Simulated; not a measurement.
**PbSe (Fm-3m), phonons: input and output**

Computed with r²SCAN, all-electron LAPW, scalar-relativistic; not a measurement.

Cell and atoms were relaxed beforehand by PAW with this functional.

Launched as:

```sh
dft run input.yaml --threads 1 --pin off --max-ram 3072MiB --backend cpu --events-out ev --progress --plain --runs-dir out
```

input.yaml:

```yaml
crystal:
  lattice:
    - [0.0, 3.0896075785, 3.0896075785]
    - [3.0896075785, 0.0, 3.0896075785]
    - [3.0896075785, 3.0896075785, 0.0]
  atoms:
    - { symbol: Pb, position: [0.0, 0.0, 0.0] }
    - { symbol: Se, position: [0.5, 0.5, 0.5] }
kpoints:
  mp_grid: { grid: [6, 6, 6] }
scf:
  occupations: { method: fixed }
hamiltonian:
  xc: r2scan
  pseudopotentials: { kind: all_electron, lapw: { basis_error: 0.001 } }
phonons:
  qmesh: [2, 2, 2]
  qpath:
    path:
      - [0.0, 0.0, 0.0]
      - [0.5, 0.0, 0.5]
      - [0.625, 0.25, 0.625]
      - [0.375, 0.375, 0.75]
      - [0.0, 0.0, 0.0]
      - [0.5, 0.5, 0.5]
      - [0.5, 0.25, 0.75]
      - [0.5, 0.0, 0.5]
    npoints: 6
  temperatures: { t_min: 0, t_max: 1000, t_step: 100 }
```

Output (shortened where marked):

```
Warning: RAYON_NUM_THREADS=1 ignored (pool sized by the plan → 1); use --threads N
LAPW: plane waves up to 7.218 Å⁻¹, error target 1.0e-3 eV per atom; small_component_spin mean_spin; Se in spheres of 1.412 Å, 24 of its electrons in bands, Dirac shells []; Pb in spheres of 1.585 Å, 36 of its electrons in bands, ...
Engine: dft, aarch64-unknown-linux-gnu
Pseudopotentials: kind: all_electron
Pseudopotential: Pb, LAPW, valence charge 36, lapw/all_electron/scalar/gaussian/Pb, Koelling and Harmon's equation, gaussian nucleus
Pseudopotential: Se, LAPW, valence charge 24, lapw/all_electron/scalar/gaussian/Se, Koelling and Harmon's equation, gaussian nucleus
Functional definition: r2SCAN
  parameter k0 = 0.174
  parameter k1 = 0.065
  parameter a1 = 4.9479
  exchange = r2scan_x(k0 = k0, k1 = k1, a1 = a1)
  correlation = r2scan_c
davidson cushion auto → on  (no smearing: the cushion is to keep the highest requested band from converging to the state above it; pin scf.eigensolver.cushion to override)
Crystal: 4 atoms, lattice volume = 117.970 Å³
Basis set: ecut = 198.48863945907692 eV, 727 PW (Γ), FFT grids on a1, a2, −a1+a2+a3, exchange–correlation at level 3
[... 115 lines left out ...]
  ASR residual: 9.085e-4 → 0.000e0 eV/Å²; symmetrization residual: 7.965e-4 eV/Å²
  largest component of a force at the reference: 5.4e-31 eV/Å
  ASR residual per site (eV/Å²): 9.09e-4 4.02e-4
  Γ frequencies (cm⁻¹): 0.00 0.00 0.00 13.73 13.73 13.73
--- Phonons (by wavevector): 3 wavevectors in 2 supercells ---
  supercell 1 (2 cells, vectors [1, 0, 0], [0, 1, -1], [0, 0, 2] in multiples of the cell's): 2 displaced members by 0.01 Å; free energy -1268545.507074 eV; taken off its force constants: by the sum rule 9.1e-4, by the ...
  symmetry images taken by strict's conditions (phonons.symmetry_images: auto; settled by no image being taken that strict refuses)
  supercell 2 (2 cells, vectors [1, 0, 0], [0, 1, 0], [0, 0, 2] in multiples of the cell's): 2 displaced members by 0.01 Å; free energy -1268545.507074 eV; taken off its force constants: by the sum rule 3.2e-4, by the ...
  symmetry images taken by strict's conditions (phonons.symmetry_images: auto; settled by no image being taken that strict refuses)
  q = [0.0000, 0.0000, 0.0000] (star 1, supercell 1; hermiticity 1.73e-51, symmetrization 1.68e-4): -0.00 -0.00 -0.00 13.73 13.73 13.73
  q = [0.0000, 0.0000, -0.5000] (star 4, supercell 2; hermiticity 2.41e-16, symmetrization 7.29e-16): 50.23 50.23 100.19 120.88 120.88 143.96
  q = [0.0000, -0.5000, -0.5000] (star 3, supercell 1; hermiticity 2.32e-16, symmetrization 8.63e-16): 31.77 31.77 43.54 60.89 60.89 71.82
  joined force constants: q→R imaginary residual 3.93e-18
  density of states and harmonic sums: on the 18×18×18 q-mesh, interpolated from the force constants of a 2×2×2 supercell (no non-analytic term)
  largest difference from the sums on the solved wave vectors: F 1.71e-2 eV, S 4.93e-5 and C_V 3.23e-5 eV/K
```

The run converged.

**Phonons on the q mesh**

Harmonic phonons of a crystal by Kohn-Sham DFT at the given cell, standard atomic masses, acoustic sum rule imposed; negative wavenumbers are unstable modes; one row a degenerate set, branches counted upwards.

```
Unstable phonons : no
```

```
point  q a (r.l.u.)  q b (r.l.u.)  q c (r.l.u.)  branch  phonon wavenumber (cm⁻¹)  degeneracy
Gamma             0             0             0       4                      13.7           3
    L           0.5             0             0       1                      50.2           2
    L           0.5             0             0       3                     100.2           1
    L           0.5             0             0       4                     120.9           2
    L           0.5             0             0       6                       144           1
    X           0.5           0.5             0       1                      31.8           2
    X           0.5           0.5             0       3                      43.5           1
    X           0.5           0.5             0       4                      60.9           2
    X           0.5           0.5             0       6                      71.8           1
```

Zone-centre phonons:

Optical zone-centre levels upwards with Mulliken labels, activity, and the element with most of the kinetic energy.

| Property | Result |
| --- | --- |
| Point group | m-3m |

```
number  phonon wavenumber (cm⁻¹)  label  infrared  raman  lead element
     1                      13.7    T1u       yes     no            Se
```

Harmonic thermodynamics:

Sums over wave vectors interpolated from the q mesh.

| Quantity | Value |
| --- | --- |
| Zero point energy | 13.99 meV/atom |

```csv
temperature (K),phonon heat capacity (k_B/atom),phonon entropy (k_B/atom),phonon free energy (meV/atom)
100,2.695,3.168,1.34
200,2.918,5.129,-35.27
300,2.963,6.323,-84.95
400,2.979,7.178,-143.3
500,2.986,7.843,-208.1
600,2.99,8.388,-278.1
700,2.993,8.849,-352.4
800,2.995,9.249,-430.5
900,2.996,9.602,-511.7
1000,2.996,9.917,-595.8
```

Limits of these numbers: no spin-orbit coupling on heavy atoms; no LO-TO term at the zone centre; no LO-TO term in the interpolation; coarse q mesh.

Time and hardware: 7.7 min on 1 thread of Arm Neoverse V2, on a shared host, peak memory 0.71 GiB.
